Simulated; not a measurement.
# Metals for narrow interconnects: the product ρλ

Plane-wave DFT, PBEsol, scalar-relativistic PAW potentials, cutoff 420 eV, no spin-orbit coupling; no spin polarisation. Relaxed crystals; Boltzmann transport at 300 K with one relaxation time τ for all states, on bands interpolated from the mesh shown (Fermi–Dirac smearing 0.15 eV in the self-consistent run). A star marks a structure that wasn't matched here to a measured phase, so it may never have been made and needn't be stable; unstarred phases aren't always the most stable ones.

| metal | k mesh | σ/τ xx, yy, zz (10²⁰ Ω⁻¹ m⁻¹ s⁻¹) | N(E_F) (states eV⁻¹ nm⁻³, both spins) |
| --- | --- | --- | --- |
| ZrS (Fm-3m) | 14×14×14 | 16.90, 16.90, 16.90 | 36.7 |
| TiAl₃ (Pm-3m)* | 10×10×10 | 7.27, 7.27, 7.27 | 36.4 |
| Ru (P6_3/mmc) | 18×18×10 | 14.94, 14.94, 18.74 | 58.6 |
| TaSi₂ (P6_422) | 12×12×6 | 2.12, 2.12, 3.42 | 24.5 |
| W₃N₄ (Pm-3m) | 8×8×8 | 14.01, 14.01, 14.01 | 45.7 |

Problem. Get the Fermi velocity and ρλ of each, along its best-conducting axis, without knowing τ.

Solution. The trace of σ/τ is e²N(E_F)⟨v²⟩, which gives the root mean square velocity. With ρ = 1/((σ/τ)τ) and λ = vτ the time drops out: ρλ = v/(σ/τ).
| metal | v (10⁵ m/s) | ρλ (10⁻¹⁶ Ω m²) |
| --- | --- | --- |
| Ru (P6_3/mmc) | 7.20 | 3.8 |
| W₃N₄ (Pm-3m) | 7.58 | 5.4 |
| ZrS (Fm-3m) | 9.28 | 5.5 |
| TiAl₃ (Pm-3m)* | 6.12 | 8.4 |
| TaSi₂ (P6_422) | 4.41 | 12.9 |

ρλ measures the inverse of the Fermi surface's area in k space (1/(ρλ) = e²S_F/(12π³ħ) for an isotropic metal), not the velocity: slow d electrons on a large surface can match fast s electrons. Copper's value in the literature is about 6.7×10⁻¹⁶ Ω m².

Problem. How much resistivity do surfaces and grain boundaries add in a square wire 6 nm wide, with diffuse surfaces, grains as wide as the wire and a reflection coefficient of 0.3?

Solution. In the common approximations to Fuchs–Sondheimer and Mayadas–Shatzkes, Δρ = ρλ [3(1 − p)/(4d) + 3R/(2D(1 − R))], with specularity p = 0, R = 0.3, and width d and grain size D both 6 nm, so Δρ = ρλ × 2.32×10⁸ m⁻¹: Ru (P6_3/mmc) 8.9 μΩ cm, W₃N₄ (Pm-3m) 12.6 μΩ cm, ZrS (Fm-3m) 12.8 μΩ cm, TiAl₃ (Pm-3m)* 19.5 μΩ cm, TaSi₂ (P6_422) 29.9 μΩ cm. The rise is smallest in Ru (P6_3/mmc). The wire's resistivity is this plus the bulk value, which needs phonon and disorder scattering and wasn't computed, so a small ρλ is needed but not enough: a wire metal must also be stable, stay ordered and resist electromigration and oxidation. One τ for all states gives, as a rule, a lower ρλ than one λ would, by some tens of per cent where velocities vary over the Fermi surface, which flatters d metals against copper, and the values hang on the mesh; the best axis of an anisotropic metal needs oriented grains, and the mean velocity understates λ along it.

Spin-orbit coupling, left out, matters for the members with heavy elements.

Cost: about 46 core-minutes for the runs cited, on AMD EPYC 7R43 (Zen 3), AMD EPYC 7571, AMD EPYC 9R45 (Zen 5) and other processors (shared hosts).